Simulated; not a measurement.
Relax this structure to zero stress and force, keeping its symmetry:

Space group Fm-3m (No. 225). a = 7.418 Å, b = 7.418 Å, c = 7.418 Å, α = 90.00°, β = 90.00°, γ = 90.00°
```tsv
atom	site	symmetry	x	y	z
Sn	8c	-43m	0.2500	0.7500	0.7500
Sn	4b	m-3m	0.5000	0.0000	0.0000
Ge	4a	m-3m	0.0000	0.0000	0.0000
```

All numbers below come from an electronic-structure code, DFT PBE, scalar-relativistic, plane waves, PAW.

Cutoff 420 eV; k points 10×10×10 on the computed 4-atom cell (Γ-centred); Gaussian smearing, width 0.10 eV; no spin polarisation.

What does it relax to?

The volume goes up by 0.08 Å³/atom to 25.58 Å³/atom, and the energy changes by under 0.1 meV/atom. Final structure:
```
Sn Ge
1.0
     0.00000    3.71246    3.71246
     3.71246    0.00000    3.71246
     3.71246    3.71246    0.00000
Sn Ge
3 1
Direct
  0.25000 0.25000 0.25000
  0.75000 0.75000 0.75000
  0.50000 0.50000 0.50000
  0.00000 0.00000 0.00000
```

Run time: a run of the PBE cell relaxation behind this (4 atoms in its input) took 34 s of wall time on one thread of Intel Xeon Platinum 8259CL (Skylake/Cascade Lake), with a peak memory of 0.52 GiB. The host was shared, and the program was a development build.
